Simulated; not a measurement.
HfN: the effect of functional

The system is HfN.

```
CELL_PARAMETERS angstrom
0.00000 2.25600 2.25600
2.25600 0.00000 2.25600
2.25600 2.25600 0.00000
ATOMIC_POSITIONS crystal
Hf 0.00000 0.00000 0.00000
N 0.50000 0.50000 0.50000
```

Alike in all runs:

```yaml
Program: an electronic-structure code
Task: band structure
Potentials_or_basis: all-electron LAPW, scalar-relativistic
Cutoff: 344 eV
Density_cutoff: 1374 eV
Basis_error_allowed: 0.001 eV/atom
k_mesh: 10 × 10 × 10
Occupations: fermi-dirac, width 0.05 eV
Spin: no spin polarisation
```

Task: One run gave: pressure 10.0 GPa. Which functional did it use?
A. BLYP
B. revPBE
C. r2SCAN

Result: B.

| functional | pressure (GPa) |
| --- | --- |
| revPBE | 10.0 |
| r2SCAN | 2.6 |
| BLYP | 15.5 |

Not every run made on this cell is shown here.

Time and hardware: 3 timed runs behind this (inputs of 2 atoms) took 18 to 36 s of wall time each, on one thread of Arm Neoverse N1 or Arm Neoverse V1. The hosts were shared, and the program was a development build.
